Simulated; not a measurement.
Two inputs for Ta₂Mo₂O₁₁

This input was run with an electronic-structure code:

```yaml
crystal:
  lattice:
    - [2.824253458, 1.6305834942, 8.5662690097]
    - [-2.824253458, 1.6305834942, 8.5662690097]
    - [0.0, -3.2611669885, 8.5662690097]
  atoms:
    - { symbol: Ta, position: [0.62793487, 0.62793487, 0.62793487] }
    - { symbol: Ta, position: [0.37206513, 0.37206513, 0.37206513] }
    - { symbol: Mo, position: [0.88723682, 0.88723682, 0.88723682] }
    - { symbol: Mo, position: [0.11276318, 0.11276318, 0.11276318] }
    - { symbol: O, position: [0.74621182, 0.26027536, 0.26027536] }
    - { symbol: O, position: [0.26027536, 0.74621182, 0.26027536] }
    - { symbol: O, position: [0.26027536, 0.26027536, 0.74621182] }
    - { symbol: O, position: [0.73972464, 0.25378818, 0.73972464] }
    - { symbol: O, position: [0.25378818, 0.73972464, 0.73972464] }
    - { symbol: O, position: [0.73972464, 0.73972464, 0.25378818] }
    - { symbol: O, position: [0.82121614, 0.82121614, 0.82121614] }
    - { symbol: O, position: [0.17878386, 0.17878386, 0.17878386] }
    - { symbol: O, position: [0.5, 0.5, 0.0] }
    - { symbol: O, position: [0.0, 0.5, 0.5] }
    - { symbol: O, position: [0.5, 0.0, 0.5] }
kpoints:
  mp_grid: { grid: [5, 5, 5] }
scf:
  occupations: { method: fermi_dirac, width: 0.02 }
  algorithm: density_mixing
  mixing: { preconditioner: none }
hamiltonian:
  xc: pbe
  pseudopotentials: { kind: paw }
output:
  forces: true
  stress: true
  populations: true
  efg:
    quadrupole_moments_barn: { Ta: 3.17, Mo: -0.022, O: -0.02558 }
    contact_densities: true
```

```sh
dft run input.yaml --threads 1 --pin off --max-ram 2560MiB --backend cpu --events-out ev --progress --plain --runs-dir out
```

It converged. Of its output the block on the nuclei alone is shown, without the SCF iterations, energies, forces and stress (one atom of each set):

```
--- PAW observables at the nuclei: V_zz in 10²¹ V/m², potentials from the cell's mean, atoms counted from 1 ---
  atom   1  Ta V_zz =    +4.128558   η = 0.0000   by run symmetry: allowed   C_q = +316.4550 MHz
            electrostatic potential = -14482.129674 V   contact ρ = 8154536.965968 e/Å³
  atom   3  Mo V_zz =    -2.516491   η = 0.0000   by run symmetry: allowed   C_q = +1.3387 MHz
            electrostatic potential = -6345.214957 V   contact ρ = 595300.288274 e/Å³
  atom   5  O  V_zz =    +4.108439   η = 0.5350   by run symmetry: allowed   C_q = -2.5412 MHz
            electrostatic potential = -621.024402 V   contact ρ = 2157.802823 e/Å³
  atom  11  O  V_zz =    +0.088891   η = 0.0000   by run symmetry: allowed   C_q = -0.0550 MHz
            electrostatic potential = -621.322272 V   contact ρ = 2161.397968 e/Å³
  atom  13  O  V_zz =    +1.870098   η = 0.1982   by run symmetry: allowed   C_q = -1.1567 MHz
            electrostatic potential = -621.322143 V   contact ρ = 2157.053251 e/Å³
```

Task: Can these gradients be trusted, and how do they compare with a run on standard settings?

Result: They agree with the standard run. Against the standard input the change is `scf.algorithm`: not typed → density_mixing; `scf.mixing.preconditioner`: not typed → none. A site carries the number of its first atom; V_zz in 10²¹ V/m².

| site | atom | V_zz standard | η standard | V_zz here | η here |
| --- | --- | --- | --- | --- | --- |
| Ta | 1 | 4.13 | 0.00 | 4.13 | 0.00 |
| Mo | 3 | -2.52 | 0.00 | -2.52 | 0.00 |
| O5 | 5 | 4.11 | 0.53 | 4.11 | 0.54 |
| O11 | 11 | 0.089 | 0.00 | 0.089 | 0.00 |
| O13 | 13 | 1.87 | 0.20 | 1.87 | 0.20 |

No V_zz moves by more than 0.01. Mixing, solver and start steer the path to self-consistency, not the state that is reached here. SCF iterations: 10 and 9.

On the reference run: The largest force is 0.7 eV/Å, so the atoms aren't at the calculated equilibrium and relaxing them would move these values. Without spin–orbit coupling the gradients at and beside Ta can be off by some per cent, at some sites by more. With these PAW files V_zz is typically within 2 to 3 % of all-electron values, but misses above 10 % occur on Ta.

Of two timed runs behind this (inputs of 15 atoms), the shorter took 34 s of wall time and the longer 35 s, on one thread of Arm Neoverse V1. The hosts were shared, and the program was a development build.
